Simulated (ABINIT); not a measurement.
# NbB2 (P6/mmm) in ABINIT: a series of runs, part 2 of 2

ABINIT 10.8.3 (patched build).

### 3 Equation of state, PBE

Input file run.abi:

```
# Datasets: one volume each
ndtset 7
getwfk -1
scalecart1 3*0.9795861087
scalecart2 3*0.9864848297
scalecart3 3*0.9932883884
scalecart4 3*1.0000000000
scalecart5 3*1.0066227096
scalecart6 3*1.0131594038
scalecart7 3*1.0196128224

# Pseudopotentials
pp_dirpath "./"
pseudos "Nb.GGA_PBE-JTH.xml, B.GGA_PBE-JTH.xml"

# Structure
acell 3.086 3.086 3.306 Angstrom
rprim
     1.0000000000     0.0000000000     0.0000000000
    -0.5000000000     0.8660254038     0.0000000000
     0.0000000000     0.0000000000     1.0000000000
ntypat 2
znucl 41 5
natom 3
typat 1 2 2
xred
     0.0000000000     0.0000000000     0.0000000000
     0.6666666667     0.3333333333     0.5000000000
     0.3333333333     0.6666666667     0.5000000000

# Plane-wave basis
ecut 15.0
pawecutdg 30.0
pawovlp 30

# k points
kptopt 1
ngkpt 10 10 8
nshiftk 1
shiftk 0.0 0.0 0.0

# Exchange and correlation
ixc 11

# Bands and occupations
nband 14
occopt 3
tsmear 0.05 eV

# SCF cycle
nstep 100
tolvrs 1.0e-9

# Output
iomode 3
prtwf 1
prtden 0
prteig 0
prtebands 0
enunit 1
```

Potentials or basis: JTH PAW PBE v2.0.

The run is started by

```
$ abinit run.abi > log 2>&1
```

Results (log left out):

```
Equilibrium volume                        : 9.28 Å³/atom
Bulk modulus at fixed shape and positions : 288 GPa
Pressure derivative of the bulk modulus   : 3.9
```

Energy against volume, from the lowest point:
```
volume (Å³/atom)  energy (meV/atom)
           8.543              61.07
           8.725              33.66
           8.907              14.78
           9.089               3.87
           9.271               0.00
           9.452               2.64
           9.634              11.09
```

Caveat: the cutoff is too short for stress, so the log's stress isn't used; pressures at fixed basis lie under the slope of the energies; the cell was scaled at fixed shape and fractional positions, which overstates the stiffness of a crystal with free parameters, most of all of layers and chains; the atomic spheres overlap.

### 4 Band structure, HCTH407

Input file run.abi:

```
ndtset 2

pp_dirpath "./"
pseudos "Nb.GGA_PBE-JTH.xml, B.GGA_PBE-JTH.xml"

acell 3.086 3.086 3.306 Angstrom
rprim
     1.0000000000     0.0000000000     0.0000000000
    -0.5000000000     0.8660254038     0.0000000000
     0.0000000000     0.0000000000     1.0000000000
ntypat 2
znucl 41 5
natom 3
typat 1 2 2
xcart
     0.0000000000     0.0000000000     0.0000000000
     1.5430000002     0.8908514653     1.6530000000
    -0.0000000002     1.7817029308     1.6530000000 Angstrom

ecut 15.0
pawecutdg 30.0

ixc 27

occopt 3
tsmear 0.05 eV

nstep 100

iomode 3
prtwf 0
prteig 0
prtebands 0
enunit 1
prtden1 1
prtvha1 1
prtvclmb1 1
prtpot1 1

kptopt1 1
ngkpt1 10 10 8
nshiftk1 1
shiftk1 0.0 0.0 0.0
nband1 14
tolvrs1 1.0e-9

iscf2 -2
getden2 1
nband2 18
nbdbuf2 2
tolwfr2 1.0e-12
kptopt2 -7
ndivsm2 5
prteig2 1
prtvol2 -3
kptbounds2
     0.0000000000     0.0000000000     0.0000000000
     0.5000000000     0.0000000000     0.0000000000
     0.3333333333     0.3333333333     0.0000000000
     0.0000000000     0.0000000000     0.0000000000
     0.0000000000     0.0000000000     0.5000000000
     0.5000000000     0.0000000000     0.5000000000
     0.3333333333     0.3333333333     0.5000000000
     0.0000000000     0.0000000000     0.5000000000
```

Potentials or basis: JTH PAW PBE v2.0.

The run is started by

```
$ abinit run.abi > log 2>&1
```

run.abo:

```text
.Version 10.8.3 of ABINIT
 DATASET    1 : space group P6/m m m (#191); Bravais hP (primitive hexag.)
================================================================================
 Values of the parameters that define the memory need for DATASET  1.
     intxc =       0    ionmov =       0      iscf =       7    lmnmax =      18
     lnmax =       6     mgfft =      24  mpssoang =       3    mqgrid =    3001
     natom =       3  nloc_mem =       2    nspden =       1   nspinor =       1
    nsppol =       1      nsym =      24    n1xccc =       1    ntypat =       2
    occopt =       3   xclevel =       2
       mpw =         521          nfft =       13824          nkpt =          70
 PAW method is used; the additional fine FFT grid is defined by:
   mgfftf=        32    nfftf =     28800
================================================================================
================================================================================

[... 1012 lines left out ...]
  25.69021   25.69021

== END DATASET(S) ==============================================================
================================================================================

 -outvars: echo values of variables after computation  --------
            acell      5.8316948246E+00  5.8316948246E+00  6.2474345723E+00 Bohr
           etotal1    -6.3559469030E+01
            fcart1     1.5390867230E-29  8.8859213383E-30 -0.0000000000E+00
                      -3.0781734460E-29 -7.1087370706E-29  2.6937509229E-30
                       1.5390867230E-29  6.2201449368E-29 -2.6937509229E-30
            rprim      1.0000000000E+00  0.0000000000E+00  0.0000000000E+00
                      -5.0000000000E-01  8.6602540380E-01  0.0000000000E+00
                       0.0000000000E+00  0.0000000000E+00  1.0000000000E+00
           strten1     1.7921752065E-04  1.7921752015E-04  3.8676226528E-04
                       0.0000000000E+00  0.0000000000E+00  0.0000000000E+00
           xangst      0.0000000000E+00  0.0000000000E+00  0.0000000000E+00
                       1.5430000000E+00  8.9085146538E-01  1.6530000000E+00
                       2.1231492200E-17  1.7817029308E+00  1.6530000000E+00
             xred      0.0000000000E+00  0.0000000000E+00  0.0000000000E+00
                       6.6666666667E-01  3.3333333333E-01  5.0000000000E-01
                       3.3333333333E-01  6.6666666667E-01  5.0000000000E-01
 Calculation completed.
```

What came out:

| Quantity | Value |
| --- | --- |
| Free energy | -1729.5413 eV |
| Band gap on the k mesh | none (metal or under the smearing width) |

Levels at the corners of the path, in eV from the Fermi level:
```csv
point,band 6,band 7,band 8,band 9,band 10,band 11,band 12,band 13
Γ,-4.46,-4.24,-4.24,-3.18,1.29,1.29,3.32,3.32
M,-9.91,-5.23,-4.59,-4.18,0.34,1.81,2.67,3.29
K,-9.22,-8.65,-3.79,-3.79,0.04,0.04,1.16,7.47
Γ,-4.46,-4.24,-4.24,-3.18,1.29,1.29,3.32,3.32
A,-8.75,-1.79,-1.79,-1.78,-1.78,-1.16,-1.16,0.63
L,-8.27,-6.24,-5.90,-3.54,2.17,3.04,3.48,5.20
H,-10.22,-6.27,-4.42,-4.42,2.26,4.72,4.72,5.15
A,-8.75,-1.79,-1.79,-1.78,-1.78,-1.16,-1.16,0.63
```

Caveat: the cutoff is too short for stress, so the log's stress isn't used; the PAW data sets were made with another functional, which shifts forces and pressure a little; the atomic spheres overlap.

### 5 Band structure, PBE

Input file run.abi:

```
# Datasets: ground state, then fixed potential
ndtset 2

# Pseudopotentials
pp_dirpath "./"
pseudos "Nb_ONCV_PBE-1.2.upf, B_ONCV_PBE-1.2.upf"

# Structure
acell 3*1.0
rprim
     5.8316948206     0.0000000000     0.0000000000
    -2.9158474103     5.0503958618     0.0000000000
     0.0000000000     0.0000000000     6.2474345680
ntypat 2
znucl 41 5
natom 3
typat 1 2 2
xcart
     0.0000000000     0.0000000000     0.0000000000
     2.9158474106     1.6834652871     3.1237172840
    -0.0000000003     3.3669305747     3.1237172840

# Plane-wave basis
ecut 41.0

# Exchange and correlation
ixc 11

# Bands and occupations
occopt 3
tsmear 0.05 eV

# SCF cycle
nstep 100

# Output
iomode 3
prtwf 0
prteig 0
prtebands 0
prtden1 1

# Dataset 1
kptopt1 1
ngkpt1 10 10 8
nshiftk1 1
shiftk1 0.0 0.0 0.0
nband1 14
tolvrs1 1.0e-10

# Dataset 2: bands along G-M-K-G-A-L-H-A
iscf2 -2
getden2 1
nband2 18
nbdbuf2 2
tolwfr2 1.0e-12
kptopt2 -7
ndivsm2 8
prteig2 1
kptbounds2
     0.0000000000     0.0000000000     0.0000000000
     0.5000000000     0.0000000000     0.0000000000
     0.3333333333     0.3333333333     0.0000000000
     0.0000000000     0.0000000000     0.0000000000
     0.0000000000     0.0000000000     0.5000000000
     0.5000000000     0.0000000000     0.5000000000
     0.3333333333     0.3333333333     0.5000000000
     0.0000000000     0.0000000000     0.5000000000
```

Potentials or basis: SG15 NC PBE v1.2.

The run is started by

```
$ abinit run.abi > log 2>&1
```

Results (log left out):

- Free energy: -1709.4617 eV
- Pressure: 5.4 GPa
- Band gap on the k mesh: none (metal or under the smearing width)
- Valence electrons inside the program's atomic spheres: Nb 9.49; B 2.82

Stress tensor (GPa, compression positive):
```
5.35 0.00 0.00
0.00 5.35 0.00
0.00 0.00 5.51
```

Levels at the corners of the path, in eV from the Fermi level:
| point | band 6 | band 7 | band 8 | band 9 | band 10 | band 11 | band 12 | band 13 |
| --- | --- | --- | --- | --- | --- | --- | --- | --- |
| Γ | -4.33 | -4.33 | -4.30 | -3.18 | 1.31 | 1.31 | 3.16 | 3.16 |
| M | -9.81 | -5.26 | -4.47 | -4.27 | 0.38 | 1.76 | 2.65 | 3.24 |
| K | -9.15 | -8.54 | -3.80 | -3.80 | 0.07 | 0.07 | 1.14 | 7.39 |
| Γ | -4.33 | -4.33 | -4.30 | -3.18 | 1.31 | 1.31 | 3.16 | 3.16 |
| A | -8.62 | -1.98 | -1.98 | -1.73 | -1.73 | -1.14 | -1.14 | 0.65 |
| L | -8.20 | -6.30 | -5.84 | -3.39 | 2.19 | 3.02 | 3.69 | 5.11 |
| H | -10.21 | -6.21 | -4.32 | -4.32 | 2.27 | 4.71 | 4.71 | 5.15 |
| A | -8.62 | -1.98 | -1.98 | -1.73 | -1.73 | -1.14 | -1.14 | 0.65 |

### 6 Overview

| task | level | potentials or basis | cutoff (eV) | fine-grid cutoff | gap on the mesh (eV) | V0 of scaled cells (Å³/atom) | B0 (GPa) |
| --- | --- | --- | --- | --- | --- | --- | --- |
| equation of state | LDA | JTH PAW LDA v2.0 | 272 | 544.228 eV | - | 8.94 | 313 |
| equation of state | PBE | JTH PAW PBE v2.0 | 408 | 816.342 eV | - | 9.28 | 288 |
| band structure | HCTH407 | JTH PAW PBE v2.0 | 408 | 816.342 eV | none | - | - |
| band structure | PBE | SG15 NC PBE v1.2 | 1116 | - | none | - | - |

Alike in all rows: no spin polarisation; cell as given; k mesh 10 × 10 × 8; smearing fermi-dirac 0.05 eV.

Caveats: the atomic spheres overlap (some runs); pressures at fixed basis lie under the slope of the energies (some runs); the cell was scaled at fixed shape and fractional positions, which overstates the stiffness of a crystal with free parameters, most of all of layers and chains (some runs); the PAW data sets were made with another functional, which shifts forces and pressure a little (some runs).

Total energies depend on the potentials used, so only differences within one code and one set of settings carry meaning.
